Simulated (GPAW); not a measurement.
# InAg3 (Pm-3m) in GPAW: a series of runs, part 2 of 2

GPAW 26.7.0.

### Step 5. Relaxation of cell and atoms, PBEsol+D3(BJ)+ATM

run.py reads:

```python
from ase import Atoms
from ase.calculators.mixing import SumCalculator
from ase.filters import FrechetCellFilter
from ase.io import write
from ase.optimize import BFGS
from dftd3.ase import DFTD3
from gpaw import GPAW, PW, setup_paths

setup_paths.insert(0, '.')

atoms = Atoms(['In', 'Ag', 'Ag', 'Ag'],
              cell=[[4.144, 0.0, 0.0],
                    [0.0, 4.144, 0.0],
                    [0.0, 0.0, 4.144]],
              scaled_positions=[[0.0, 0.0, 0.0],
                                [0.5, 0.5, 0.0],
                                [0.5, 0.0, 0.5],
                                [0.0, 0.5, 0.5]],
              pbc=True)

calc = GPAW(mode=PW(600),
            xc='PBEsol',
            kpts={'size': (6, 6, 6), 'gamma': True},
            occupations={'name': 'fermi-dirac', 'width': 0.05},
            nbands=53,
            convergence={'density': 1e-05, 'forces': 0.0001},
            maxiter=150,
            txt='gpaw.txt')
atoms.calc = SumCalculator([calc, DFTD3(damping='d3bj', params_tweaks=dict(method='pbesol', atm=True))])
opt = BFGS(FrechetCellFilter(atoms), trajectory='relax.traj', logfile='-')
done = opt.run(fmax=0.02, steps=60)
calc.write('gs.gpw')
write('result.traj', atoms)
print('Converged:', done)
print('Cell:', atoms.cell.cellpar().round(4))
print('Volume:', round(atoms.get_volume(), 4))
print(atoms.get_scaled_positions().round(5))
```

Potentials or basis: PAW data sets generated in the run's folder for this functional, pw.

Command:

```sh
gpaw-setup -f PBEsol Ag In
OMP_NUM_THREADS=1 python run.py
```

gpaw.txt:

```text
__  _  _
 | _ |_)|_||  |
 |__||  | ||/\| - 26.7.0

Input parameters:
  mode=PW(ecut=600.0),
  convergence={'density': 1e-05, 'forces': 0.0001},
  kpts=MonkhorstPack(size=(6, 6, 6), gamma=True),
  maxiter=150,
  nbands=53,
  occupations=Occupations(name='fermi-dirac', width=0.05),
  xc=XC(name='PBEsol')

Diagonalizing LCAO Hamiltonian
Converting LCAO to pw mode
    .---------.
   /|         |
  / |         |
 *  |         |
 |Ag|         |
 |  .---------.
 | /  Ag     /
 |/    Ag   /
 In--------*

Atoms  # Å, Bohr magnetons
|   | symbol |        x |        y |        z |    initial magnetic moments |
|---|--------|----------|----------|----------|-----------------------------|
| 0 |     In | 0.000000 | 0.000000 | 0.000000 | ( 0.0000,  0.0000,  0.0000) |
| 1 |     Ag | 2.072000 | 2.072000 | 0.000000 | ( 0.0000,  0.0000,  0.0000) |
| 2 |     Ag | 2.072000 | 0.000000 | 2.072000 | ( 0.0000,  0.0000,  0.0000) |
| 3 |     Ag | 0.000000 | 2.072000 | 2.072000 | ( 0.0000,  0.0000,  0.0000) |

Unit cell  # Å
| periodic |        x |        y |        z |  lengths |    angles |
|----------|----------|----------|----------|----------|-----------|
|      yes | 4.144000 | 0.000000 | 0.000000 | 4.144000 | 90.000000 |
|      yes | 0.000000 | 4.144000 | 0.000000 | 4.144000 | 90.000000 |
|      yes | 0.000000 | 0.000000 | 4.144000 | 4.144000 | 90.000000 |

Number of symmetries: 48
Symmetry operations  # r_c * U_cc + t_c -> r_c
[... 814 lines left out ...]
| -0.000000 | -0.027762 |  0.000000 |
| -0.000000 |  0.000000 | -0.027762 |

Forces  # eV/Ang
|        x |        y |        z |
|----------|----------|----------|
| -0.00000 |  0.00000 |  0.00000 |  # In   0
| -0.00000 |  0.00000 | -0.00000 |  # Ag   1
|  0.00000 |  0.00000 |  0.00000 |  # Ag   2
| -0.00000 | -0.00000 | -0.00000 |  # Ag   3

Interpolating wave functions to new cell

         Ag
            Ag
              Ag
       In

Atoms  # Å, Bohr magnetons
|   | symbol |         x |         y |         z |    initial magnetic moments |
|---|--------|-----------|-----------|-----------|-----------------------------|
| 0 |     In |  0.000000 | -0.000000 | -0.000000 | ( 0.0000,  0.0000,  0.0000) |
| 1 |     Ag |  2.043988 |  2.043988 |  0.000000 | ( 0.0000,  0.0000,  0.0000) |
| 2 |     Ag |  2.043988 |  0.000000 |  2.043988 | ( 0.0000,  0.0000,  0.0000) |
| 3 |     Ag | -0.000000 |  2.043988 |  2.043988 | ( 0.0000,  0.0000,  0.0000) |

Unit cell  # Å
| periodic |         x |        y |         z |  lengths |    angles |
|----------|-----------|----------|-----------|----------|-----------|
|      yes |  4.087975 | 0.000000 | -0.000000 | 4.087975 | 90.000000 |
|      yes | -0.000000 | 4.087975 |  0.000000 | 4.087975 | 90.000000 |
|      yes | -0.000000 | 0.000000 |  4.087975 | 4.087975 | 90.000000 |

Number of symmetries: 48
Symmetry operations  # r_c * U_cc + t_c -> r_c
|    | kind |            matrix            |
|----|------|------------------------------|
|  0 |  E   |  1, 0, 0,  0, 1, 0,  0, 0, 1 |
|  1 |  σ   |  1, 0, 0,  0, 1, 0,  0, 0,-1 |
|  2 |  σ   |  1, 0, 0,  0, 0, 1,  0, 1, 0 |
|  3 |  C4  |  1, 0, 0,  0, 0, 1,  0,-1, 0 |
|  4 |  C4  |  1, 0, 0,  0, 0,-1,  0, 1, 0 |
|  5 |  σ   |  1, 0, 0,  0, 0,-1,  0,-1, 0 |
|  6 |  σ   |  1, 0, 0,  0,-1, 0,  0, 0, 1 |
|  7 |  C2  |  1, 0, 0,  0,-1, 0,  0, 0,-1 |
|  8 |  σ   |  0, 1, 0,  1, 0, 0,  0, 0, 1 |
[... 228 lines left out ...]
No gap
No difference between direct/indirect transitions

Stress tensor  # eV/Ang^3
|         x |         y |         z |
|-----------|-----------|-----------|
| -0.025315 | -0.000000 | -0.000000 |
| -0.000000 | -0.025315 |  0.000000 |
| -0.000000 |  0.000000 | -0.025315 |

Forces  # eV/Ang
|        x |        y |       z |
|----------|----------|---------|
| -0.00000 |  0.00000 | 0.00000 |  # In   0
| -0.00000 | -0.00000 | 0.00000 |  # Ag   1
| -0.00000 |  0.00000 | 0.00000 |  # Ag   2
| -0.00000 | -0.00000 | 0.00000 |  # Ag   3

# Writing to gs.gpw (mode='')
```

What came out:

| Item | Value |
| --- | --- |
| Free energy | -15.7457 eV |
| Relaxed volume | 17.08 Å³/atom |
| Relaxed cell | a = 4.088 Å, b = 4.088 Å, c = 4.088 Å, α = 90.00°, β = 90.00°, γ = 90.00° |
| Space group after relaxing (to 0.05 Å) | Pm-3m (No. 221) |
| Energy gained by relaxing | 10.6 meV/atom |
| Ionic steps | 4 |
| Pressure after relaxing | 0.0 GPa |
| Band gap on the k mesh | none (metal or under the smearing width) |
| Dispersion energy per atom | -0.488 eV |

Step by step:
```csv
step,energy change (eV),largest force (eV/Å),pressure (GPa),volume (Å³)
1,0.0000,0.0000,-4.54,71.16
2,-0.0102,0.0000,-4.00,70.78
3,-0.0421,0.0000,0.35,68.11
4,-0.0423,0.0000,-0.02,68.32
```

Final structure:
```
CELL_PARAMETERS angstrom
4.08798 0.00000 0.00000
0.00000 4.08798 0.00000
0.00000 0.00000 4.08798
ATOMIC_POSITIONS crystal
In 0.00000 0.00000 0.00000
Ag 0.50000 0.50000 0.00000
Ag 0.50000 0.00000 0.50000
Ag 0.00000 0.50000 0.50000
```

Caveat: the real-space grid changes only in steps as the cell moves; pairwise dispersion overbinds metals, which lowers pressure and volume.

### Step 6. For comparison

An earlier run on the cell as given: functional PBEsol; potentials or basis PAW data sets generated in the run's folder for this functional; cutoff 600 eV; basis pw; k mesh 7 × 7 × 7; occupations fermi-dirac, width 0.05 eV; no spin polarisation.

- Pressure: -0.6 GPa
- Band gap on the k mesh: none (metal or under the smearing width)

### Step 7. Summary

```csv
task,level,cell,k mesh,optimizer,fmax,max steps,convergence,gap on the mesh (eV),pressure (GPa),relaxed volume (Å³/atom)
relaxation of cell and atoms,PBEsol,relaxed,6 × 6 × 6,BFGS,0.02 eV/Å,60,density=1e-05 forces=0.0001,none,0.0,17.67
relaxation of cell and atoms,PBEsol+D3,relaxed,6 × 6 × 6,BFGS,0.02 eV/Å,60,density=1e-05 forces=0.0001,none,0.0,17.07
relaxation of cell and atoms,PBEsol+D3(BJ),relaxed,6 × 6 × 6,BFGS,0.02 eV/Å,60,density=1e-05 forces=0.0001,none,0.0,16.92
relaxation of cell and atoms,PBEsol+D3(BJ)+ATM,relaxed,6 × 6 × 6,BFGS,0.02 eV/Å,60,density=1e-05 forces=0.0001,none,0.0,17.08
single point,PBEsol,as given,7 × 7 × 7,-,-,-,-,none,-0.6,-
```

Alike in all rows: potentials or basis PAW data sets generated in the run's folder for this functional, pw; no spin polarisation; cutoff (eV) 600; smearing fermi-dirac 0.05 eV.

Caveats: the real-space grid changes only in steps as the cell moves (some runs); pairwise dispersion overbinds metals, which lowers pressure and volume (some runs).

Absolute energies hang on the potentials; compare differences alone.
